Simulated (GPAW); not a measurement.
# FePt (Tetraferroplatinum) (P4/mmm) in GPAW: relaxation of cell and atoms with LDA

Aim: the relaxation of cell and atoms of FePt (Tetraferroplatinum) with LDA.

Program: GPAW 26.7.0. These are calculated values, not measurements. Logs are shortened: lines on timing, memory, paths and dates and some standing lists are left out, and cuts for length are marked. The log counts tension as positive stress, the text compression.

## (1) The structure

It takes space group P4/mmm (No. 123, tetragonal). Conventional cell: a = 2.724 Å, b = 2.724 Å, c = 3.720 Å, α = 90.00°, β = 90.00°, γ = 90.00°. Around Pt (site symmetry 4/mmm) lie 8 Fe at 2.68 Å and 4 Pt at 2.72 Å. Fe (site symmetry 4/mmm) has 8 Pt at 2.68 Å and 4 Fe at 2.72 Å as nearest neighbours.

## (2) Relaxation of cell and atoms, LDA, collinear spin, ferromagnetic start, target pressure 10 GPa, at which the enthalpy is minimised

The input, run.py:

```python
from ase.filters import FrechetCellFilter
from ase.io import read, write
from ase.optimize import BFGS
from ase.units import GPa
from gpaw import GPAW, PW

atoms = read('POSCAR')
atoms.set_initial_magnetic_moments([0.0, 3.0])

calc = GPAW(mode=PW(600),
            xc='LDA',
            kpts={'size': (7, 7, 5), 'gamma': True},
            occupations={'name': 'fermi-dirac', 'width': 0.05},
            nbands=24,
            convergence={'density': 1e-06, 'energy': 1e-06, 'eigenstates': 1e-10},
            maxiter=150,
            txt='gpaw.txt')
atoms.calc = calc
opt = BFGS(FrechetCellFilter(atoms, scalar_pressure=10 * GPa), trajectory='relax.traj', logfile='-')
done = opt.run(fmax=0.05, steps=100)
calc.write('gs.gpw')
write('result.traj', atoms)
print('Converged:', done)
print('Cell:', atoms.cell.cellpar().round(4))
print('Volume:', round(atoms.get_volume(), 4))
print(atoms.get_scaled_positions().round(5))
```

The input, POSCAR:

```
FePt
1.0
    2.7235000000      0.0000000000      0.0000000000
    0.0000000000      2.7235000000      0.0000000000
    0.0000000000      0.0000000000      3.7200000000
Pt Fe
1 1
Direct
    0.5000000000      0.5000000000      0.5000000000
    0.0000000000      0.0000000000      0.0000000000
```

Potentials or basis: the program's PAW data sets (release 1.2.1) made for this functional, pw.

Started as:

```sh
OMP_NUM_THREADS=1 python run.py
```

gpaw.txt:

```text
__  _  _
 | _ |_)|_||  |
 |__||  | ||/\| - 26.7.0

Input parameters:
  mode=PW(ecut=600.0),
  convergence={'density': 1e-06, 'energy': 1e-06, 'eigenstates': 1e-10},
  kpts=MonkhorstPack(size=(7, 7, 5), gamma=True),
  maxiter=150,
  nbands=24,
  occupations=Occupations(name='fermi-dirac', width=0.05),
  xc=XC(name='LDA')

Diagonalizing LCAO Hamiltonian
Converting LCAO to pw mode
   .------.
  /|      |
 * |      |
 | |      |
 | | Pt   |
 | .------.
 |/      /
 Fe-----*

Atoms  # Å, Bohr magnetons
|   | symbol |        x |        y |        z |    initial magnetic moments |
|---|--------|----------|----------|----------|-----------------------------|
| 0 |     Pt | 1.361750 | 1.361750 | 1.860000 | ( 0.0000,  0.0000,  0.0000) |
| 1 |     Fe | 0.000000 | 0.000000 | 0.000000 | ( 0.0000,  0.0000,  3.0000) |

Unit cell  # Å
| periodic |        x |        y |        z |  lengths |    angles |
|----------|----------|----------|----------|----------|-----------|
|      yes | 2.723500 | 0.000000 | 0.000000 | 2.723500 | 90.000000 |
|      yes | 0.000000 | 2.723500 | 0.000000 | 2.723500 | 90.000000 |
|      yes | 0.000000 | 0.000000 | 3.720000 | 3.720000 | 90.000000 |

Number of symmetries: 16
Symmetry operations  # r_c * U_cc + t_c -> r_c
|    | kind |            matrix            |
|----|------|------------------------------|
|  0 |  E   |  1, 0, 0,  0, 1, 0,  0, 0, 1 |
|  1 |  σ   |  1, 0, 0,  0, 1, 0,  0, 0,-1 |
|  2 |  σ   |  1, 0, 0,  0,-1, 0,  0, 0, 1 |
|  3 |  C2  |  1, 0, 0,  0,-1, 0,  0, 0,-1 |
|  4 |  σ   |  0, 1, 0,  1, 0, 0,  0, 0, 1 |
|  5 |  C2  |  0, 1, 0,  1, 0, 0,  0, 0,-1 |
|  6 |  C4  |  0, 1, 0, -1, 0, 0,  0, 0, 1 |
|  7 |  S4  |  0, 1, 0, -1, 0, 0,  0, 0,-1 |
|  8 |  C4  |  0,-1, 0,  1, 0, 0,  0, 0, 1 |
[... 214 lines left out ...]
Stress tensor  # eV/Ang^3
|        x |        y |        z |
|----------|----------|----------|
| 0.086657 | 0.000000 | 0.000000 |
| 0.000000 | 0.086657 | 0.000000 |
| 0.000000 | 0.000000 | 0.068742 |

Forces  # eV/Ang
|        x |       y |       z |
|----------|---------|---------|
| -0.00000 | 0.00000 | 0.00000 |  # Pt   0
| -0.00000 | 0.00000 | 0.00000 |  # Fe   1

Interpolating wave functions to new cell
   .------.
  /|      |
 * |      |
 | |  Pt  |
 | |      |
 | .------.
 |/      /
 Fe-----*

Atoms  # Å, Bohr magnetons
|   | symbol |         x |        y |        z |    initial magnetic moments |
|---|--------|-----------|----------|----------|-----------------------------|
| 0 |     Pt |  1.341892 | 1.341892 | 1.836114 | ( 0.0000,  0.0000,  0.3435) |
| 1 |     Fe | -0.000000 | 0.000000 | 0.000000 | ( 0.0000,  0.0000,  2.7812) |

Unit cell  # Å
| periodic |        x |        y |        z |  lengths |    angles |
|----------|----------|----------|----------|----------|-----------|
|      yes | 2.683783 | 0.000000 | 0.000000 | 2.683783 | 90.000000 |
|      yes | 0.000000 | 2.683783 | 0.000000 | 2.683783 | 90.000000 |
|      yes | 0.000000 | 0.000000 | 3.672228 | 3.672228 | 90.000000 |

Number of symmetries: 16
Symmetry operations  # r_c * U_cc + t_c -> r_c
|    | kind |            matrix            |
|----|------|------------------------------|
|  0 |  E   |  1, 0, 0,  0, 1, 0,  0, 0, 1 |
|  1 |  σ   |  1, 0, 0,  0, 1, 0,  0, 0,-1 |
|  2 |  σ   |  1, 0, 0,  0,-1, 0,  0, 0, 1 |
|  3 |  C2  |  1, 0, 0,  0,-1, 0,  0, 0,-1 |
|  4 |  σ   |  0, 1, 0,  1, 0, 0,  0, 0, 1 |
|  5 |  C2  |  0, 1, 0,  1, 0, 0,  0, 0,-1 |
|  6 |  C4  |  0, 1, 0, -1, 0, 0,  0, 0, 1 |
|  7 |  S4  |  0, 1, 0, -1, 0, 0,  0, 0,-1 |
|  8 |  C4  |  0,-1, 0,  1, 0, 0,  0, 0, 1 |
[... 210 lines left out ...]
Stress tensor  # eV/Ang^3
|        x |        y |        z |
|----------|----------|----------|
| 0.037187 | 0.000000 | 0.000000 |
| 0.000000 | 0.037187 | 0.000000 |
| 0.000000 | 0.000000 | 0.009964 |

Forces  # eV/Ang
|        x |       y |       z |
|----------|---------|---------|
|  0.00000 | 0.00000 | 0.00000 |  # Pt   0
| -0.00000 | 0.00000 | 0.00000 |  # Fe   1

Interpolating wave functions to new cell

           Pt

       Fe

Atoms  # Å, Bohr magnetons
|   | symbol |        x |        y |         z |    initial magnetic moments |
|---|--------|----------|----------|-----------|-----------------------------|
| 0 |     Pt | 1.309642 | 1.309642 |  1.803874 | ( 0.0000,  0.0000,  0.3244) |
| 1 |     Fe | 0.000000 | 0.000000 | -0.000000 | ( 0.0000,  0.0000,  2.6822) |

Unit cell  # Å
| periodic |         x |         y |        z |  lengths |    angles |
|----------|-----------|-----------|----------|----------|-----------|
|      yes |  2.619284 | -0.000000 | 0.000000 | 2.619284 | 90.000000 |
|      yes | -0.000000 |  2.619284 | 0.000000 | 2.619284 | 90.000000 |
|      yes |  0.000000 | -0.000000 | 3.607749 | 3.607749 | 90.000000 |

Number of symmetries: 16
Symmetry operations  # r_c * U_cc + t_c -> r_c
|    | kind |            matrix            |
|----|------|------------------------------|
|  0 |  E   |  1, 0, 0,  0, 1, 0,  0, 0, 1 |
|  1 |  σ   |  1, 0, 0,  0, 1, 0,  0, 0,-1 |
|  2 |  σ   |  1, 0, 0,  0,-1, 0,  0, 0, 1 |
|  3 |  C2  |  1, 0, 0,  0,-1, 0,  0, 0,-1 |
|  4 |  σ   |  0, 1, 0,  1, 0, 0,  0, 0, 1 |
|  5 |  C2  |  0, 1, 0,  1, 0, 0,  0, 0,-1 |
|  6 |  C4  |  0, 1, 0, -1, 0, 0,  0, 0, 1 |
|  7 |  S4  |  0, 1, 0, -1, 0, 0,  0, 0,-1 |
|  8 |  C4  |  0,-1, 0,  1, 0, 0,  0, 0, 1 |
[... 207 lines left out ...]
No gap
No difference between direct/indirect transitions

Stress tensor  # eV/Ang^3
|         x |         y |         z |
|-----------|-----------|-----------|
| -0.076173 |  0.000000 |  0.000000 |
|  0.000000 | -0.076173 |  0.000000 |
|  0.000000 |  0.000000 | -0.099293 |

Forces  # eV/Ang
|        x |        y |       z |
|----------|----------|---------|
| -0.00000 | -0.00000 | 0.00000 |  # Pt   0
|  0.00000 |  0.00000 | 0.00000 |  # Fe   1

Interpolating wave functions to new cell

           Pt

       Fe

Atoms  # Å, Bohr magnetons
|   | symbol |        x |        y |         z |    initial magnetic moments |
|---|--------|----------|----------|-----------|-----------------------------|
| 0 |     Pt | 1.314098 | 1.314098 |  1.811885 | ( 0.0000,  0.0000,  0.3110) |
| 1 |     Fe | 0.000000 | 0.000000 | -0.000000 | ( 0.0000,  0.0000,  2.5366) |

Unit cell  # Å
| periodic |        x |         y |         z |  lengths |    angles |
|----------|----------|-----------|-----------|----------|-----------|
|      yes | 2.628196 | -0.000000 |  0.000000 | 2.628196 | 90.000000 |
|      yes | 0.000000 |  2.628196 | -0.000000 | 2.628196 | 90.000000 |
|      yes | 0.000000 | -0.000000 |  3.623769 | 3.623769 | 90.000000 |

Number of symmetries: 16
Symmetry operations  # r_c * U_cc + t_c -> r_c
|    | kind |            matrix            |
|----|------|------------------------------|
|  0 |  E   |  1, 0, 0,  0, 1, 0,  0, 0, 1 |
|  1 |  σ   |  1, 0, 0,  0, 1, 0,  0, 0,-1 |
|  2 |  σ   |  1, 0, 0,  0,-1, 0,  0, 0, 1 |
|  3 |  C2  |  1, 0, 0,  0,-1, 0,  0, 0,-1 |
|  4 |  σ   |  0, 1, 0,  1, 0, 0,  0, 0, 1 |
|  5 |  C2  |  0, 1, 0,  1, 0, 0,  0, 0,-1 |
|  6 |  C4  |  0, 1, 0, -1, 0, 0,  0, 0, 1 |
|  7 |  S4  |  0, 1, 0, -1, 0, 0,  0, 0,-1 |
|  8 |  C4  |  0,-1, 0,  1, 0, 0,  0, 0, 1 |
[... 206 lines left out ...]
No gap
No difference between direct/indirect transitions

Stress tensor  # eV/Ang^3
|         x |         y |         z |
|-----------|-----------|-----------|
| -0.054719 |  0.000000 |  0.000000 |
|  0.000000 | -0.054719 |  0.000000 |
|  0.000000 |  0.000000 | -0.076866 |

Forces  # eV/Ang
|        x |        y |       z |
|----------|----------|---------|
|  0.00000 |  0.00000 | 0.00000 |  # Pt   0
| -0.00000 | -0.00000 | 0.00000 |  # Fe   1

Interpolating wave functions to new cell

           Pt

       Fe

Atoms  # Å, Bohr magnetons
|   | symbol |        x |        y |         z |    initial magnetic moments |
|---|--------|----------|----------|-----------|-----------------------------|
| 0 |     Pt | 1.313297 | 1.313297 |  1.814990 | ( 0.0000,  0.0000,  0.3096) |
| 1 |     Fe | 0.000000 | 0.000000 | -0.000000 | ( 0.0000,  0.0000,  2.5598) |

Unit cell  # Å
| periodic |        x |         y |         z |  lengths |    angles |
|----------|----------|-----------|-----------|----------|-----------|
|      yes | 2.626595 |  0.000000 | -0.000000 | 2.626595 | 90.000000 |
|      yes | 0.000000 |  2.626595 | -0.000000 | 2.626595 | 90.000000 |
|      yes | 0.000000 | -0.000000 |  3.629981 | 3.629981 | 90.000000 |

Number of symmetries: 16
Symmetry operations  # r_c * U_cc + t_c -> r_c
|    | kind |            matrix            |
|----|------|------------------------------|
|  0 |  E   |  1, 0, 0,  0, 1, 0,  0, 0, 1 |
|  1 |  σ   |  1, 0, 0,  0, 1, 0,  0, 0,-1 |
|  2 |  σ   |  1, 0, 0,  0,-1, 0,  0, 0, 1 |
|  3 |  C2  |  1, 0, 0,  0,-1, 0,  0, 0,-1 |
|  4 |  σ   |  0, 1, 0,  1, 0, 0,  0, 0, 1 |
|  5 |  C2  |  0, 1, 0,  1, 0, 0,  0, 0,-1 |
|  6 |  C4  |  0, 1, 0, -1, 0, 0,  0, 0, 1 |
|  7 |  S4  |  0, 1, 0, -1, 0, 0,  0, 0,-1 |
|  8 |  C4  |  0,-1, 0,  1, 0, 0,  0, 0, 1 |
[... 205 lines left out ...]
No gap
No difference between direct/indirect transitions

Stress tensor  # eV/Ang^3
|         x |         y |         z |
|-----------|-----------|-----------|
| -0.054848 |  0.000000 |  0.000000 |
|  0.000000 | -0.054848 |  0.000000 |
|  0.000000 |  0.000000 | -0.074048 |

Forces  # eV/Ang
|        x |       y |       z |
|----------|---------|---------|
|  0.00000 | 0.00000 | 0.00000 |  # Pt   0
| -0.00000 | 0.00000 | 0.00000 |  # Fe   1

Interpolating wave functions to new cell

           Pt

       Fe

Atoms  # Å, Bohr magnetons
|   | symbol |        x |        y |         z |    initial magnetic moments |
|---|--------|----------|----------|-----------|-----------------------------|
| 0 |     Pt | 1.306812 | 1.306812 |  1.833094 | ( 0.0000,  0.0000,  0.3081) |
| 1 |     Fe | 0.000000 | 0.000000 | -0.000000 | ( 0.0000,  0.0000,  2.5608) |

Unit cell  # Å
| periodic |        x |         y |         z |  lengths |    angles |
|----------|----------|-----------|-----------|----------|-----------|
|      yes | 2.613624 | -0.000000 | -0.000000 | 2.613624 | 90.000000 |
|      yes | 0.000000 |  2.613624 | -0.000000 | 2.613624 | 90.000000 |
|      yes | 0.000000 | -0.000000 |  3.666189 | 3.666189 | 90.000000 |

Number of symmetries: 16
Symmetry operations  # r_c * U_cc + t_c -> r_c
|    | kind |            matrix            |
|----|------|------------------------------|
|  0 |  E   |  1, 0, 0,  0, 1, 0,  0, 0, 1 |
|  1 |  σ   |  1, 0, 0,  0, 1, 0,  0, 0,-1 |
|  2 |  σ   |  1, 0, 0,  0,-1, 0,  0, 0, 1 |
|  3 |  C2  |  1, 0, 0,  0,-1, 0,  0, 0,-1 |
|  4 |  σ   |  0, 1, 0,  1, 0, 0,  0, 0, 1 |
|  5 |  C2  |  0, 1, 0,  1, 0, 0,  0, 0,-1 |
|  6 |  C4  |  0, 1, 0, -1, 0, 0,  0, 0, 1 |
|  7 |  S4  |  0, 1, 0, -1, 0, 0,  0, 0,-1 |
|  8 |  C4  |  0,-1, 0,  1, 0, 0,  0, 0, 1 |
[... 206 lines left out ...]
No gap
No difference between direct/indirect transitions

Stress tensor  # eV/Ang^3
|         x |         y |         z |
|-----------|-----------|-----------|
| -0.061242 |  0.000000 |  0.000000 |
|  0.000000 | -0.061242 | -0.000000 |
|  0.000000 | -0.000000 | -0.062792 |

Forces  # eV/Ang
|        x |       y |       z |
|----------|---------|---------|
|  0.00000 | 0.00000 | 0.00000 |  # Pt   0
| -0.00000 | 0.00000 | 0.00000 |  # Fe   1

# Writing to gs.gpw (mode='')
```

Wall time 2.7 min (1 thread of Arm Neoverse V1, shared host); peak memory 0.25 GiB.

What came out:

| Property | Result |
| --- | --- |
| Free energy | -18.2942 eV |
| Relaxed volume | 12.52 Å³/atom |
| Relaxed cell | a = 2.614 Å, b = 2.614 Å, c = 3.666 Å, α = 90.00°, β = 90.00°, γ = 90.00° |
| Space group after relaxing (to 0.05 Å) | P4/mmm (No. 123) |
| Energy change on relaxing (the enthalpy is what falls) | -25.7 meV/atom |
| Ionic steps | 6 |
| Pressure after relaxing | 9.9 GPa |
| Band gap on the k mesh | none (metal or under the smearing width) |
| Net moment | 2.90 μB per cell |
| Site moments | Pt +0.30; Fe +2.56 μB |

Stress tensor (GPa, compression positive):
```
 9.81  0.00  0.00
 0.00  9.81  0.00
 0.00  0.00 10.06
```

The path:
| step | energy change (eV) | largest force (eV/Å) | pressure (GPa) | volume (Å³) |
| --- | --- | --- | --- | --- |
| 1 | 0.0000 | 0.0000 | -12.93 | 27.59 |
| 2 | -0.0647 | 0.0000 | -4.50 | 26.45 |
| 3 | -0.0257 | 0.0000 | 13.44 | 24.75 |
| 4 | -0.0471 | 0.0000 | 9.95 | 25.03 |
| 5 | -0.0487 | 0.0000 | 9.81 | 25.04 |
| 6 | -0.0513 | 0.0000 | 9.89 | 25.04 |

Final structure:
```
Pt Fe
1.0
     2.61362    0.00000    0.00000
     0.00000    2.61362    0.00000
     0.00000    0.00000    3.66619
Pt Fe
1 1
Direct
  0.50000 0.50000 0.50000
  0.00000 0.00000 0.00000
```

Caveat: each step starts from the last one's moments, so a moment once lost doesn't come back; the real-space grid changes only in steps as the cell moves.
